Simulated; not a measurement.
# What DFT gives for ScCuO$_{2}$

```xyz
8
Lattice="3.2121 0.0000 0.0000 -1.6060 2.7818 0.0000 0.0000 0.0000 11.3917" Properties=species:S:1:pos:R:3 pbc="T T T"
Cu   -0.0002    1.8546    2.8479
Cu    1.6059    0.9272    8.5438
Sc    0.0000    0.0000    0.0000
Sc    0.0000    0.0000    5.6959
O    -0.0002    1.8546    1.0190
O     1.6059    0.9272    6.7149
O    -0.0002    1.8546    4.6769
O     1.6060    0.9274   10.3728
```

Method: r2SCAN, no spin polarisation; PAW, plane waves to 500 eV, 9×9×3 Γ-centred mesh, fermi-dirac occupations (width 0.0444 eV), atoms fixed.

Forces: The largest is on O5 (and as large on other atoms): 0.10 eV/Å, components (0.00, 0.00, 0.10). It makes 0° with the line to a nearest neighbour, Cu1 at 1.83 Å, pointing towards it.
Band edges: Within 0.7 eV of the edges, the states project mainly on Cu d (73 %) and O p (17 %) below the gap and on Sc d (49 %) and Cu s (16 %) above it.
Charges: Bader charges in e: Sc +2.09, Cu +0.58, O -1.34. In the mean Sc gives up most and O takes most.
Electronic structure: The gap is 2.58 eV, direct at the points sampled.
Stress: The pressure is -0.3 GPa (compression positive), so with the atoms held at these fractions the cell is close to zero pressure. The principal stresses -1.4, 0.2, 0.2 GPa differ, so its shape would change too.

Origin: a database entry at a rescaled volume.

Time and hardware: the run behind this (8 atoms in its input) needed 81 s on one thread (processor not recorded). The program was a development build.
